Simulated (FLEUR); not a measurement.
# TiSi (Cmmm) in FLEUR: notebook, part 2 of 2

FLEUR MaX-R8.1 (later development tree). The steps go on from the part before.

## (6) Equation of state, LDA, 15.22 Å³/atom (volume scaled by 1.04)

Changes to inp.xml since step 5:

```diff
@@ -24,3 +24,3 @@
       <xi:include xmlns:xi="http://www.w3.org/2001/XInclude" href="sym.xml"> </xi:include>
-      <bulkLattice scale="1.0000000000">
+      <bulkLattice scale="1.0131594038">
          <bravaisMatrix>
```

Potentials or basis: all-electron, FLAPW.

On the command line:

```sh
> inpgen -f crystal.txt -profile fastHighL
> # inp.xml edited to the form shown
> fleur_MPI
```

Run time: 1.7 min. Hardware: 1 thread of Arm Neoverse V2, shared host; peak memory 0.09 GiB.

It converged, with:

| Item | Value |
| --- | --- |
| Free energy | -31051.0162 eV |
| Band gap on the k mesh | none (metal or under the smearing width) |
| Valence electrons inside the program's atomic spheres | Ti 10.40; Si 9.95 (radii Ti 2.37, Si 2.09 bohr) |

## (7) Equation of state, LDA, 15.51 Å³/atom (volume scaled by 1.06)

Changes to inp.xml since step 6:

```diff
@@ -24,3 +24,3 @@
       <xi:include xmlns:xi="http://www.w3.org/2001/XInclude" href="sym.xml"> </xi:include>
-      <bulkLattice scale="1.0131594038">
+      <bulkLattice scale="1.0196128224">
          <bravaisMatrix>
```

On the command line:

```sh
> inpgen -f crystal.txt -profile fastHighL
> # inp.xml edited to the form shown
> fleur_MPI
```

Run time: 1.8 min. Hardware: 1 thread of Arm Neoverse V2, shared host; peak memory 0.09 GiB.

It converged, with:

* Free energy: -31050.9675 eV
* Band gap on the k mesh: none (metal or under the smearing width)
* Valence electrons inside the program's atomic spheres: Ti 10.37; Si 9.93 (radii Ti 2.37, Si 2.09 bohr)

## (8) Equation of state, LDA

Potentials or basis: all-electron, FLAPW.

This step only gathers the single runs of the series.

Results:

```
Equilibrium volume                        : 13.81 Å³/atom
Bulk modulus at fixed shape and positions : 154 GPa
Pressure derivative of the bulk modulus   : 3.9 (rough: it moves with the points fitted)
```

Energy against volume, from the lowest point:
```
volume (Å³/atom)  energy (meV/atom)
          13.752               0.00
          14.045               1.76
          14.630              21.20
          15.215              58.58
          15.508              82.89
```

Caveat: the cell was scaled at fixed shape and fractional positions, which overstates the stiffness of a crystal with free parameters, most of all of layers and chains.
